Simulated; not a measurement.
# Structure relaxation of Y2Te3

These are results of an electronic-structure code, DFT PBE, scalar-relativistic, plane waves, PAW, not measurements. Cutoff 420 eV, Γ-centred k mesh, Gaussian smearing, no spin polarisation in the final step.

A relaxed cell is given with its space group left out.

```xyz
20
Lattice="0.0000 6.1716 13.0835 4.3832 0.0000 13.0835 4.3832 6.1716 0.0000" Properties=species:S:1:pos:R:3 pbc="T T T"
Y     2.1916    3.0858    8.7100
Y     2.1916    3.0858    4.3736
Y     4.3832    6.1716   23.9989
Y     4.3832    6.1716    2.1682
Y     6.5748    9.2574   26.1476
Y     6.5748    9.2574   13.1030
Y     4.3832    6.1716    6.5612
Y     4.3832    6.1716   19.6059
Te    4.3882    9.2574   19.6253
Te    8.7615    9.2574   19.6253
Te    6.5699    6.1716   13.0835
Te    2.1966    6.1716   13.0835
Te    4.4035    9.2606   10.9207
Te    4.3629    9.2606   15.2464
Te    4.4035    3.0825   15.2464
Te    4.3629    3.0825   10.9207
Te    2.1713    6.1683    8.7046
Te    6.5951    6.1683   17.4625
Te    2.1713    6.1748   17.4625
Te    6.5951    6.1748    8.7046
```

Energies over the elements count from the elements' standard structures at the same level, with no empirical corrections.

What space group does it have?

Fddd (No. 70). Conventional cell: a = 8.766 Å, b = 12.343 Å, c = 26.167 Å. Y on Wyckoff site g (4 atoms of the primitive cell) is coordinated by 6 Te at 3.08–3.10 Å; Y on Wyckoff site g (4 atoms of the primitive cell) is coordinated by 6 Te at 3.08–3.09 Å; Te on Wyckoff site e (4 atoms of the primitive cell) has 4 Y at 3.09 Å; Te on Wyckoff site h (8 atoms of the primitive cell) has 4 Y at 3.08–3.10 Å.

What is its formation energy per atom?

-1.449 eV/atom.

Is it a metal?

No, the gap on the 4×4×4 mesh is 0.63 eV.

The final run used a 4×4×4 mesh on its 20-atom cell and 0.02 eV smearing. Spin–orbit coupling is left out.

Cost: 2 runs of about 13 core-minutes in all, on Intel Xeon Platinum 8488C (Sapphire Rapids) (shared hosts).